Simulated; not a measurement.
Sn2Pt: the effect of functional

Crystal: Sn2Pt.

```
CELL_PARAMETERS angstrom
0.00000 3.19094 3.19094
3.19094 0.00000 3.19094
3.19094 3.19094 0.00000
ATOMIC_POSITIONS crystal
Pt 0.00000 0.00000 0.00000
Sn 0.75000 0.75000 0.75000
Sn 0.25000 0.25000 0.25000
```

The cell isn't the ideal one: volume scaled by 0.98.

Alike in all runs:

| Item | Value |
| --- | --- |
| Program | unnamed code |
| Task | single point |
| Potentials or basis | built-in PAW |
| k mesh | 7 × 7 × 7 |
| Occupations | fermi-dirac, width 0.05 eV |
| Spin | no spin polarisation |

| functional | cutoff | pressure (GPa) |
| --- | --- | --- |
| LDA | 420 eV (not typed: the program's choice for these potentials) | ? |
| PBEsol | 420 eV (not typed: the program's choice for these potentials) | 4.2 |
| r2SCAN | 500 eV (not typed: the program's choice for these potentials) | 5.8 |

What does the run with functional LDA give?

Pressure 1.5 GPa.

Caveats: the PAW data sets come from PBE, with cores solved anew for the run's functional, which leaves a small shift of forces and pressure.

Runs at the PBE level aren't shown here.

Wall time of the runs with 3 atoms in the input: LDA single point, 1 s; PBEsol single point, 1.4 s; r2SCAN single point, 3.6 s. They ran on 2 threads of Arm Neoverse V2. Each time covers all that its run computed. The hosts were shared, so the times are rough. The program was a development build.
